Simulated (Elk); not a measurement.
# MoSe2 (P6_3/mmc) in Elk: further runs, part 2 of 2

Elk 11.2.3 (patched build). The steps go on from the part before.

### Step 3. Band structure, LDA

Contents of elk.in:

```
tasks
  0
  21

xctype
  3

rgkmax
  8.0

gmaxvr
  14.0

lmaxapw
  10

lmaxo
  10

nrmtscf
  1.5

nempty
  8

epspot
  1e-06

epsengy
  1e-05

maxscl
  120

stype
  3

swidth
  0.001837466

tforce
  .true.

plot1d
  8 80
  0.0 0.0 0.0
  0.5 0.0 0.0
  0.3333333333 0.3333333333 0.0
  0.0 0.0 0.0
  0.0 0.0 0.5
  0.5 0.0 0.5
  0.3333333333 0.3333333333 0.5
  0.0 0.0 0.5

sppath
  './'

avec
  6.21341949777 0.00000000000 0.00000000000
  -3.10670974888 5.38097912936 0.00000000000
  0.00000000000 0.00000000000 24.37746700767

atoms
  2
  'Mo.in'
  2
  0.6666666667 0.3333333333 0.7500000000   0.000 0.000 0.000
  0.3333333333 0.6666666667 0.2500000000   0.000 0.000 0.000
  'Se.in'
  4
  0.6666666667 0.3333333333 0.3750000000   0.000 0.000 0.000
  0.3333333333 0.6666666667 0.8750000000   0.000 0.000 0.000
  0.6666666667 0.3333333333 0.1250000000   0.000 0.000 0.000
  0.3333333333 0.6666666667 0.6250000000   0.000 0.000 0.000

ngridk
  9 9 2
```

Contents of Mo.in:

```
 'Mo'                                       : spsymb
 'molybdenum'                               : spname
  -42.0000                                  : spzn
   174887.9214                              : spmass
  0.308607E-06    2.2900    48.6428    600    : rminsp, rmt, rmaxsp, nrmt
  15                                        : nstsp
   1   0   1   2.00000  T                   : nsp, lsp, ksp, occsp, spcore
   2   0   1   2.00000  T
   2   1   1   2.00000  T
   2   1   2   4.00000  T
   3   0   1   2.00000  T
   3   1   1   2.00000  T
   3   1   2   4.00000  T
   3   2   2   4.00000  T
   3   2   3   6.00000  T
   4   0   1   2.00000  F
   4   1   1   2.00000  F
   4   1   2   4.00000  F
   4   2   2   3.00000  F
   4   2   3   2.00000  F
   5   0   1   1.00000  F
   1                                        : apword
    0.1500   0  F                           : apwe0, apwdm, apwve
   0                                        : nlx
   6                                        : nlorb
   0   2                                    : lorbl, lorbord
    0.1500   0  F                           : lorbe0, lorbdm, lorbve
    0.1500   1  F
   1   2                                    : lorbl, lorbord
    0.1500   0  F                           : lorbe0, lorbdm, lorbve
    0.1500   1  F
   2   2                                    : lorbl, lorbord
    0.1500   0  F                           : lorbe0, lorbdm, lorbve
    0.1500   1  F
   0   2                                    : lorbl, lorbord
    0.1500   0  F                           : lorbe0, lorbdm, lorbve
   -2.3643   0  T
   1   2                                    : lorbl, lorbord
    0.1500   0  F                           : lorbe0, lorbdm, lorbve
   -1.3863   0  T
   2   2                                    : lorbl, lorbord
    0.1500   0  F                           : lorbe0, lorbdm, lorbve
   -0.1404   0  T
```

Contents of Se.in:

```
 'Se'                                       : spsymb
 'selenium'                                 : spname
  -34.0000                                  : spzn
   143935.2749                              : spmass
  0.342997E-06    2.1100    37.1314    500    : rminsp, rmt, rmaxsp, nrmt
  12                                        : nstsp
   1   0   1   2.00000  T                   : nsp, lsp, ksp, occsp, spcore
   2   0   1   2.00000  T
   2   1   1   2.00000  T
   2   1   2   4.00000  T
   3   0   1   2.00000  T
   3   1   1   2.00000  T
   3   1   2   4.00000  T
   3   2   2   4.00000  F
   3   2   3   6.00000  F
   4   0   1   2.00000  F
   4   1   1   2.00000  F
   4   1   2   2.00000  F
   1                                        : apword
    0.1500   0  F                           : apwe0, apwdm, apwve
   0                                        : nlx
   5                                        : nlorb
   0   2                                    : lorbl, lorbord
    0.1500   0  F                           : lorbe0, lorbdm, lorbve
    0.1500   1  F
   1   2                                    : lorbl, lorbord
    0.1500   0  F                           : lorbe0, lorbdm, lorbve
    0.1500   1  F
   2   2                                    : lorbl, lorbord
    0.1500   0  F                           : lorbe0, lorbdm, lorbve
    0.1500   1  F
   2   2                                    : lorbl, lorbord
    0.1500   0  F                           : lorbe0, lorbdm, lorbve
   -1.9444   0  T
   0   2                                    : lorbl, lorbord
    0.1500   0  F                           : lorbe0, lorbdm, lorbve
   -0.6402   0  T
```

Potentials or basis: APW+lo.

Run with:

```sh
> OMP_NUM_THREADS=8 elk
```

INFO.OUT:

```text
┌─────────────────────────┐
│ Elk code version 11.2.3 │
└─────────────────────────┘

All units are atomic (Hartree, Bohr, etc.)

┌─────────────────────────────────────────────────┐
│ Ground-state run starting from atomic densities │
└─────────────────────────────────────────────────┘

Lattice vectors :
   6.213419498       0.000000000       0.000000000
  -3.106709749       5.380979129       0.000000000
   0.000000000       0.000000000       24.37746701

Reciprocal lattice vectors :
   1.011228247      0.5838329007      -0.000000000
   0.000000000       1.167665801       0.000000000
   0.000000000      -0.000000000      0.2577456183

Unit cell volume      :    815.0430732
Brillouin zone volume :   0.3043400056

Muffin-tin inner radius fraction :   0.1000000000E-01

Nuclei treated as point charges

Species : 1 (Mo)
 parameters loaded from : Mo.in
 name : molybdenum
 nuclear charge    :   -42.00000000
 electronic charge :    42.00000000
 atomic mass :    174887.9214
 muffin-tin radius :    2.290000000
 number of radial points in muffin-tin :    897
 inner part over the whole radius :   0.9875809759E-02
 number on inner part of muffin-tin    :    642
 approximate nuclear radius :   0.8334154960E-04
 number of mesh points to nuclear radius :    333
 atomic positions (lattice), magnetic fields (Cartesian) :
  1 :   0.16666667  0.33333333  0.25000000    0.00000000  0.00000000  0.00000000
[... 252 lines left out ...]
 exchange                    :     -558.79653616810
 correlation                 :     -20.143443412699
 electron entropic           :    -0.32872578560576E-06
 total energy                :     -17799.368649896
[... 12 lines left out ...]
 interstitial                :    14.07219217
 muffin-tins (core leakage)
  species : 1 (Mo)
   atom 1                    :    39.60853731     (  0.2612806263E-05)
   atom 2                    :    39.60853731     (  0.2612806263E-05)
  species : 2 (Se)
   atom 1                    :    31.67768330     (  0.3993598942E-03)
   atom 2                    :    31.67768330     (  0.3993598942E-03)
   atom 3                    :    31.67768330     (  0.3993598942E-03)
   atom 4                    :    31.67768330     (  0.3993598942E-03)
 total in muffin-tins        :    205.9278078
 total calculated charge     :    219.9983921
 total charge                :    220.0000000
 error                       :   0.1607904569E-02

┌──────────────────────────────┐
│ Self-consistent loop stopped │
└──────────────────────────────┘

Warning : core states of species 2 leak from the muffin-tin :   0.3993598942E-03

Wrote STATE.OUT

Forces :
 species :    1 (Mo)
  atom :    1
   Hellmann-Feynman          :    -0.00000000   -0.00000000    0.00000000
   IBS                       :     0.00000000    0.00000000    0.00000000
   total force               :    -0.00000000   -0.00000000    0.00000000
   total magnitude           :     0.00000000
  atom :    2
   Hellmann-Feynman          :     0.00000000    0.00000000    0.00000000
   IBS                       :    -0.00000000   -0.00000000    0.00000000
   total force               :    -0.00000000   -0.00000000    0.00000000
   total magnitude           :     0.00000000
 species :    2 (Se)
  atom :    1
   Hellmann-Feynman          :     0.00000000    0.00000000    0.77267546
   IBS                       :    -0.00000000   -0.00000000   -0.76010816
   total force               :     0.00000000    0.00000000    0.01256730
   total magnitude           :     0.01256730
  atom :    2
   Hellmann-Feynman          :    -0.00000000    0.00000000    0.77267546
   IBS                       :     0.00000000   -0.00000000   -0.76010816
   total force               :     0.00000000    0.00000000    0.01256730
   total magnitude           :     0.01256730
  atom :    3
   Hellmann-Feynman          :    -0.00000000   -0.00000000   -0.77267546
   IBS                       :     0.00000000    0.00000000    0.76010816
   total force               :     0.00000000    0.00000000   -0.01256730
   total magnitude           :     0.01256730
  atom :    4
   Hellmann-Feynman          :    -0.00000000    0.00000000   -0.77267546
   IBS                       :     0.00000000   -0.00000000    0.76010816
   total force               :     0.00000000    0.00000000   -0.01256730
   total magnitude           :     0.01256730
```

BANDLINES.OUT:

```text
0.000000000      -3.888130053
   0.000000000       2.620314450

  0.5838329007      -3.888130053
  0.5838329007       2.620314450

  0.9209089830      -3.888130053
  0.9209089830       2.620314450

   1.595061148      -3.888130053
   1.595061148       2.620314450

   1.723933957      -3.888130053
   1.723933957       2.620314450

   2.307766858      -3.888130053
   2.307766858       2.620314450

   2.644842940      -3.888130053
   2.644842940       2.620314450

   3.318995105      -3.888130053
   3.318995105       2.620314450
```

Results:

```yaml
Free_energy: -484345.4953 eV
Largest_force: 0.646 eV/Å
Band_gap_on_the_k_mesh: 0.86 eV, indirect (least direct gap 1.38 eV)
Band_gap_along_the_path: 0.79 eV, indirect (least direct gap 1.38 eV)
```

Forces in eV/Å, atoms in the order of the input:
```
Mo   0.000  0.000  0.000
Mo   0.000  0.000  0.000
Se   0.000  0.000  0.646
Se   0.000  0.000  0.646
Se   0.000  0.000 -0.646
Se   0.000  0.000 -0.646
```

Levels at the corners of the path, in eV from the valence-band top:
| point | band 44 | band 45 | band 46 | band 47 | band 48 | band 49 |
| --- | --- | --- | --- | --- | --- | --- |
| Γ | -1.11 | -0.87 | 0.00 | 2.39 | 2.39 | 2.44 |
| M | -1.33 | -1.22 | -1.21 | 1.34 | 1.39 | 1.70 |
| K | -2.46 | -0.69 | -0.51 | 0.86 | 0.86 | 1.69 |
| Γ | -1.11 | -0.87 | 0.00 | 2.39 | 2.39 | 2.44 |
| A | -1.87 | -0.20 | -0.20 | 2.41 | 2.41 | 2.41 |
| L | -1.31 | -1.27 | -1.27 | 1.36 | 1.36 | 1.85 |
| H | -2.60 | -0.61 | -0.61 | 0.86 | 0.86 | 2.16 |
| A | -1.87 | -0.20 | -0.20 | 2.41 | 2.41 | 2.41 |

Caveat: the cell's inner coordinates are idealised or old, which leaves forces on the atoms; some core charge leaks from the spheres. A hybrid or GW would open this gap; LDA tends to underestimate it.

### Step 4. Band structure, TB-mBJ

elk.in: that of step 3 with these lines changed.

```diff
@@ -5,3 +5,3 @@
 xctype
-  3
+  100 208 12
 
@@ -25,5 +25,2 @@
 
-epspot
-  1e-06
-
 epsengy
@@ -40,3 +37,9 @@
 
-tforce
+mixtype
+  1
+
+beta0
+  0.15
+
+metagga
   .true.
```

Mo.in is that of step 3.

Se.in is that of step 3.

Run with:

```sh
> OMP_NUM_THREADS=8 elk
```

The run converged. Its results:

```yaml
Band_gap_on_the_k_mesh: 0.98 eV, indirect (least direct gap 1.40 eV)
Band_gap_along_the_path: 0.98 eV, indirect (least direct gap 1.40 eV)
```

Levels at the corners of the path, in eV from the valence-band top:
| point | band 44 | band 45 | band 46 | band 47 | band 48 | band 49 |
| --- | --- | --- | --- | --- | --- | --- |
| Γ | -0.99 | -0.95 | 0.00 | 2.49 | 2.49 | 2.55 |
| M | -1.25 | -1.19 | -1.11 | 1.42 | 1.47 | 1.83 |
| K | -2.53 | -0.55 | -0.42 | 0.98 | 0.98 | 1.97 |
| Γ | -0.99 | -0.95 | 0.00 | 2.49 | 2.49 | 2.55 |
| A | -1.91 | -0.20 | -0.20 | 2.51 | 2.51 | 2.51 |
| L | -1.34 | -1.14 | -1.14 | 1.44 | 1.44 | 1.96 |
| H | -2.67 | -0.49 | -0.49 | 0.98 | 0.98 | 2.36 |
| A | -1.91 | -0.20 | -0.20 | 2.51 | 2.51 | 2.51 |

Caveat: this is a model potential without an energy functional, so only levels have meaning; the cell's inner coordinates are idealised or old, which leaves forces on the atoms; some core charge leaks from the spheres.

### Step 5. Overview

```csv
level,epspot,tforce,mixtype,beta0,metagga,gap on the mesh (eV),largest force (eV/Å)
PBEsol,1e-06,yes,-,-,-,0.87,0.87
LDA,1e-06,yes,-,-,-,0.86,0.65
TB-mBJ,-,-,1,0.15,yes,0.98,-
```

Alike in all rows: task band structure; potentials or basis APW+lo; no spin polarisation; cell as given; k mesh 9 × 9 × 2; smearing fermi-dirac 0.05 eV; rgkmax 8.

On the cell as given the gap runs from 0.79 eV (LDA) to 0.98 eV (TB-mBJ).

Caveats: the cell's inner coordinates are idealised or old, which leaves forces on the atoms; some core charge leaks from the spheres; forces at this basis size can be off by some per cent (some runs); this is a model potential without an energy functional, so only levels have meaning (some runs).

Compare energies only between runs with the same functional and basis.
